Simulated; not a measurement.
Input and command of a calculation (plane waves; scalar-relativistic PAW potentials unless the input names others):

```yaml
crystal:
  lattice:
    - [4.0127279012, 0.0, 0.0]
    - [-2.0063639506, 3.4751243007, -3.87625e-05]
    - [0.0, 2.3167100404, 3.4695413519]
  atoms:
    - { symbol: In, position: [-0.0034169214, -0.0068338429, 0.0102581674] }
    - { symbol: P, position: [0.7534169214, 0.5068338429, 0.7397418326] }
basis:
  ecutwfc: "36.7 Ry"
kpoints:
  mp_grid: { grid: [9, 9, 10], shift: [0.5, 0.5, 0.5] }
hamiltonian:
  xc: pbesol
scf:
  occupations: { method: gaussian, width: 0.1 }
output:
  forces: true
  eigenvalues: true
  stress: true
```

```bash
dft run input.yaml --threads 4 --pin off --max-ram 8192MiB --backend cpu --events-out ev --progress --plain --runs-dir out
```

Abridged log:
```
Warning: 4 symmetry operations that the atoms keep within the bar at which the run's group was sought (crystal.symmetry.tolerance 1.0e-5, or twice it) were not taken beside the 2 unitary ones that the detection took (of a slab, those that keep its plane). ...
Warning: crystal.symmetry: narrowed to the stabiliser of the k-point mesh — unitary ops 2 → 1; excluded 1 operation that carries a point of the 9×9×10 mesh (shift [0.5, 0.5, 0.5]) off the mesh (the run samples exactly the mesh kpoints.mp_grid names, as under crystal.symmetry.detect: false, and its converged state has the mesh's symmetry, not the crystal's; ε∞, the Born charges and the force constants of a linear response (`dielectric:` by the response, `phonons.method: dfpt`) are averaged over those of the crystal's operations that the state keeps within a tolerance, where `mesh_tensors`, `una ...
Basis set: ecut = 499.32893761 eV, 1267 PW (Γ), exchange–correlation on 60×60×64 points (8 copies of the dense FFT grid, shifted against one another)
Bands: 13, of which v1, the nominal top of the filled ones, is band 9 counted from 1 (8 counted from 0)
Symmetry: 1 space group operations
k-points: 405 of 810 (time reversal used)
SCF iter   1: F=—  HF=-6265.823125 eV  |F-HF|=—  |Δ(HF+E_count)|=         —  Δρ=5.43e-3  dr2=2.42e-2  ethr=1.77e-3  ⟨swp⟩=6.2  Hψ=34716  notcnv=0
SCF iter   2: F=—  HF=-6265.814082 eV  |F-HF|=—  |Δ(HF+E_count)|=   9.04e-3  Δρ=1.82e-3  dr2=1.37e-3  ethr=1.34e-4  ⟨swp⟩=2.1  Hψ=9857  notcnv=0
SCF iter   3: F=—  HF=-6265.813718 eV  |F-HF|=—  |Δ(HF+E_count)|=   3.64e-4  Δρ=5.09e-4  dr2=1.44e-4  ethr=7.58e-6  ⟨swp⟩=2.0  Hψ=8928  notcnv=0
SCF iter   4: F=—  HF=-6265.813720 eV  |F-HF|=—  |Δ(HF+E_count)|=   1.33e-6  Δρ=2.16e-4  dr2=1.46e-5  ethr=7.98e-7  ⟨swp⟩=2.3  Hψ=6831  notcnv=0
SCF iter   5: F=—  HF=-6265.813726 eV  |F-HF|=—  |Δ(HF+E_count)|=   6.26e-6  Δρ=3.71e-5  dr2=6.69e-7  ethr=8.10e-8  ⟨swp⟩=2.9  Hψ=9482  notcnv=0
SCF iter   6: F=-6265.813726 eV  HF=-6265.813726 eV  |F-HF|=1.04e-8  |Δ(HF+E_count)|=   2.57e-7  Δρ=8.97e-6  dr2=3.35e-8  ethr=5.56e-10  ⟨swp⟩=8.3  Hψ=29744  notcnv=0
SCF 1 converged in 6 iterations: F = -6265.813726 eV  dr2 = 3.35e-8
SCF converged after 6 iterations
Free energy (F): -6265.813726 eV
Harris-Foulkes:  -6265.813726 eV  (|F-HF|=1.04e-8)
Internal energy: -6265.813726 eV  (E = F + TS)
E sigma→0 (E₀):  -6265.813726 eV
Fermi energy:    8.069917 eV
--- Forces (eV/Å), atoms counted from 1 ---
  atom   1  In     0.00003443    -0.00012633     0.00155817
  atom   2  P     -0.00003464     0.00012628    -0.00153249
--- Stress (GPa, compression-positive) ---
        5.274405       0.007524       0.005412
        0.007524       5.283194      -0.002788
        0.005412      -0.002788       0.002213
  P = ⅓ Tr σ = 3.5199 GPa (35.199 kbar)
```

Apart from outputs, empty bands and the relaxation, which only the reference makes, the input differs from a reference run on usual settings in kpoints.mp_grid.shift: not typed → [0.5, 0.5, 0.5]; basis.ecutwfc: 420 → "36.7 Ry". The reference, at the same geometry, ended its own course with pressure 3.52 GPa, largest force 0.001 eV/Å, gap on the mesh 0.57 eV. This run converged in 6 SCF iterations with an energy at zero smearing 1.44 meV/atom below the reference's, pressure 3.52 GPa, largest force 0.002 eV/Å, gap on the mesh 1.11 eV.

The run took 9.3 s on 4 threads of Arm Neoverse V1, on a shared host, peak memory 0.66 GiB.